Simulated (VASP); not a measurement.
CaCl2:

```
Ca Cl
1.0
     6.40524    0.00000    0.00000
     0.00000    6.40524    0.00000
     0.00000    0.00000    4.18433
Ca Cl
2 4
Cartesian
  0.0000 0.0000 0.0000
  3.2026 3.2026 2.0922
  1.2605 5.1447 2.0922
  1.9421 1.9421 0.0000
  5.1447 1.2605 2.0922
  4.4631 4.4631 0.0000
```

The cell comes from a database or a generator and needn't be the stable form of this composition.

- Program: VASP 6.6.1
- Task: relaxation of cell and atoms
- Functional: revPBE
- Potentials or basis: VASP PAW PBE potentials, release 64 (Ca_sv, Cl)
- Cutoff: 600 eV
- k mesh: 3 × 3 × 5
- Occupations: fermi-dirac, width 0.05 eV
- Spin: no spin polarisation

At the start: pressure 2.2 GPa; volume 28.61 Å³/atom.

Where does the relaxation end?

Over 14 steps the energy falls by 12.4 meV/atom and the volume is 30.58 Å³/atom (+6.9 %); space group P4_2/mnm (No. 136, to 0.05 Å).

The path:
| step | energy change (eV) | largest force (eV/Å) | pressure (GPa) | volume (Å³) |
| --- | --- | --- | --- | --- |
| 1 | 0.0000 | 0.0126 | 2.17 | 171.67 |
| 2 | -0.0710 | 0.0494 | 0.25 | 181.46 |
| 3 | -0.0722 | 0.0582 | -0.01 | 183.04 |
| 4 | -0.0721 | 0.0569 | 0.03 | 182.81 |
| 5 | -0.0733 | 0.0429 | 0.03 | 182.94 |
| 6 | -0.0746 | 0.0042 | 0.04 | 183.27 |
| 7 | -0.0746 | 0.0056 | 0.04 | 183.26 |
| 8 | -0.0747 | 0.0054 | 0.00 | 183.58 |
| 9 | -0.0747 | 0.0057 | -0.02 | 183.70 |
| 10 | -0.0747 | 0.0057 | -0.02 | 183.63 |
| 11 | -0.0747 | 0.0056 | -0.02 | 183.61 |
| 12 | -0.0747 | 0.0059 | -0.03 | 183.60 |
| 13 | -0.0747 | 0.0024 | 0.02 | 183.37 |
| 14 | -0.0747 | 0.0041 | 0.01 | 183.47 |

Final structure:
```xyz
6
Lattice="6.5702 0.0000 0.0000 0.0000 6.5702 0.0000 0.0000 0.0000 4.2503" Properties=species:S:1:pos:R:3 pbc="T T T"
Ca    0.0000    0.0000    0.0000
Ca    3.2851    3.2851    2.1252
Cl    1.2858    5.2844    2.1252
Cl    1.9993    1.9993    0.0000
Cl    5.2844    1.2858    2.1252
Cl    4.5708    4.5708    0.0000
```

Caveat: the PAW data sets were made with another functional, which shifts forces and pressure a little.

The revPBE cell relaxation behind this (6 atoms in its input) took 8.7 min of wall time on one MPI rank of AMD EPYC 7R43 (Zen 3). Launch command: `mpirun -np 1 vasp_std > vasp.out`. The host was shared, so the time is rough.
